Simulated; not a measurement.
**Which element?**

Cell vectors (Å):

```
0.0000 2.8329 2.8329
2.8329 0.0000 2.8329
2.8329 2.8329 0.0000
```

| atom | a | b | c |
| --- | --- | --- | --- |
| Zn | 0.0000 | 0.0000 | 0.0000 |
| X | 0.7500 | 0.7500 | 0.7500 |

Computed with r²SCAN, all-electron LAPW, scalar-relativistic. k mesh 8×8×8, strains of ±0.008, fixed occupations.

Elastic constants of a crystal by Kohn-Sham DFT: slopes of the stress over finite engineering strains of the given cell, Voigt indices, Cartesian axes as in the cell vectors.

```tsv
index	elastic (GPa)
11	90.3
12	53
44	41.4
```

All X atoms are one element. Which one was computed?

Se; the crystal is ZnSe (F-43m).

Keep in mind: constants at zero field, no piezoelectric stiffening.

The r2SCAN elastic-constant run behind this (2 atoms in its input) took 18 min (wall time) on one thread of Arm Neoverse V1, with a peak memory of 0.74 GiB. The host was shared, and the program was a development build.
